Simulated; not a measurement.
Infrared modes and screening in ZnO (P4_2/mnm)

Perturbation theory with PBEsol in a PAW code on the PBEsol cell, ground state and force constants on a 4×4×6 mesh. No spin polarisation and no zero-point or thermal motion.

It is tetragonal, P4_2/mnm (No. 136); a = 5.516 Å, c = 3.240 Å in the conventional setting, 12.32 Å³ an atom. Zn has 4 O at 1.94–2.01 Å; O has 4 Zn at 1.94–2.01 Å.

```
Zn O
1.0
     5.51591    0.00000    0.00000
     0.00000    5.51591    0.00000
     0.00000    0.00000    3.23999
Zn O
4 4
Direct
  0.18195 0.18195 0.50000
  0.81805 0.81805 0.50000
  0.68195 0.31805 0.00000
  0.31805 0.68195 0.00000
  0.81810 0.18190 0.50000
  0.18190 0.81810 0.50000
  0.68190 0.68190 0.00000
  0.31810 0.31810 0.00000
```

Optical modes without the longitudinal term:

| ω (cm⁻¹) | degeneracy | IR intensity, summed over the level ((D/Å)²/amu) |
| --- | --- | --- |
| 48 | 1 | 0.00 |
| 80 | 2 | 0.00 |
| 127 | 1 | 0.00 |
| 157 | 1 | 0.00 |
| 159 | 1 | 0.00 |
| 208 | 2 | 1.71 |
| 281 | 1 | 0.00 |
| 286 | 1 | 0.00 |
| 356 | 2 | 52.71 |
| 426 | 1 | 0.00 |
| 438 | 1 | 33.99 |
| 466 | 2 | 0.00 |
| 483 | 2 | 7.37 |
| 486 | 1 | 0.00 |
| 511 | 1 | 0.00 |
| 572 | 1 | 0.00 |

The zone-centre optical frequencies run from 48 to 572 cm⁻¹, none imaginary (the rest of the zone wasn't tested). With the long-range field the highest mode reaches 575 cm⁻¹. By the program's warning the force constants, and with them frequencies and ε⁰, aren't converged on this mesh. Of the real levels 4 are infrared active, the strongest at 356 cm⁻¹.

ε∞: 4.89 along x and y, 5.31 along z. With the ions relaxed, ε⁰ is 10.2 along x and y, 9.1 along z. Born charges, averaged over directions: Zn +2.10, O -2.10 e.

For comparison, on the r2SCAN cell the mean ε∞ is 4.21 with r2SCAN (ground state on 4×4×6; least gap 1.21 eV).

Cost: 7 timed runs behind this took 3.2 to 83 s of wall time each (median 9.6 s), on 4 threads of Intel Xeon 6975P-C (Granite Rapids). Among them: PBE band structure (8 atoms), 3.2 s; r2SCAN single point (8 atoms), 5.3 s; PBE relaxation (8 atoms), 9.2 s; PBEsol relaxation (8 atoms), 9.6 s; r2SCAN relaxation (8 atoms), 15 s; PBEsol phonon run, 50 s. Each time covers all that its run computed. The hosts were shared with other jobs. The program was a development build.
